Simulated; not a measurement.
## What DFT gives for CaMnBi2

```xyz
8
Lattice="4.4770 0.0000 0.0000 0.0000 4.4770 0.0000 0.0000 0.0000 11.0233" Properties=species:S:1:pos:R:3 pbc="T T T"
Ca    0.0000    2.2385    7.9809
Ca    2.2385    0.0000    3.0424
Mn    0.0000    0.0000    0.0000
Mn    2.2385    2.2385    0.0000
Bi    0.0000    0.0000    5.5116
Bi    2.2385    2.2385    5.5116
Bi    0.0000    2.2385    1.7803
Bi    2.2385    0.0000    9.2430
```

Method: r2SCAN, no spin polarisation; PAW, plane waves to 500 eV, 6×6×3 Γ-centred mesh, gaussian occupations (width 0.0117 eV), atoms fixed.

(1) Give the Bader charges.

(2) Which atom feels the largest force, and which way?

(3) What happens at the Fermi level?

(4) Describe some of the short contacts.

Origin: a database entry at a rescaled volume. Caveats: no spin polarisation, so a magnetic state may lie lower; atoms or cell far from equilibrium.

## Answers

(1) Bader charges in e: Ca +1.40, Mn +0.19, Bi -0.94 to -0.64. In the mean Ca gives up most and Bi takes most.

(2) The largest is on Bi7 (and as large on other atoms): 1.70 eV/Å, components (0.00, 0.00, -1.70). It makes 52° with the line to a nearest neighbour, Mn3 at 2.86 Å.

(3) It is a metal, with about 9.4 states/eV a cell as the mean within 0.25 eV of the Fermi level, mostly Mn d (87 %).

(4) Mn–Bi at 2.86 Å: least valence density 0.26 e/Å³ and ELF 0.33 there. Mn–Mn at 3.17 Å: least valence density 0.16 e/Å³ and ELF 0.39 there. Bi–Bi at 3.17 Å: least valence density 0.23 e/Å³ and ELF 0.37 there. These are pseudo-fields; inside the PAW spheres they differ from the all-electron ones.

The run behind this (8 atoms in its input) needed 91 s of wall time on one thread (processor not recorded). The program was a development build.
